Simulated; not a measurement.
TaRu under changes of volume

One of the cells (16.185 Å³/atom); the others are scaled copies at fixed shape and fractional positions:

```xyz
2
Lattice="3.1870 0.0000 0.0000 0.0000 3.1870 0.0000 0.0000 0.0000 3.1870" Properties=species:S:1:pos:R:3 pbc="T T T"
Ta    1.5935    1.5935    1.5935
Ru    0.0000    0.0000    0.0000
```

- Program: an electronic-structure code
- Functional: PBEsol
- Potentials or basis: built-in PAW
- Cutoff: 420 eV (not typed: the program's choice for these potentials)
- k mesh: 8 × 8 × 8
- Occupations: fermi-dirac, width 0.05 eV
- Spin: no spin polarisation

```csv
volume (Å³/atom),energy over the lowest point (meV/atom),pressure (GPa)
15.214,?,?
15.538,0.00,-0.6
15.861,6.95,-6.0
16.185,24.05,-10.7
16.509,50.24,-15.0
16.833,84.51,-18.8
17.156,126.02,-22.1
```

Question: What does the run at 15.214 Å³/atom give?

Answer: Energy over the lowest point 4.42 meV/atom; pressure 5.3 GPa.

Worked out: A Birch-Murnaghan fit of order 3 (a polynomial in V^(-2/3)) to the other rows has its minimum at 15.49 Å³/atom, just outside them, with B0 = V·E''(V) = 271 GPa and B' = 4.2. It gives 4.28 meV/atom at 15.214 Å³/atom, against the run's 4.42, and -dE/dV = 5.1 GPa, against 5.3.

Energies are extrapolated to zero smearing.

Caveats: the PAW data sets come from PBE, with cores solved anew for the run's functional, which leaves a small shift of forces and pressure.

Cost: 7 timed runs behind this (PBEsol single point; inputs of 2 atoms) needed 1.5 to 2.1 s of wall time each (median 1.6 s), on one thread of Intel Xeon at 2.3 GHz. Launch command: `dft run input.yaml --threads 1 --pin off --max-ram 3584MiB --backend cpu --events-out ev --progress --plain --runs-dir out`. The hosts were shared with other jobs. The program was a development build.
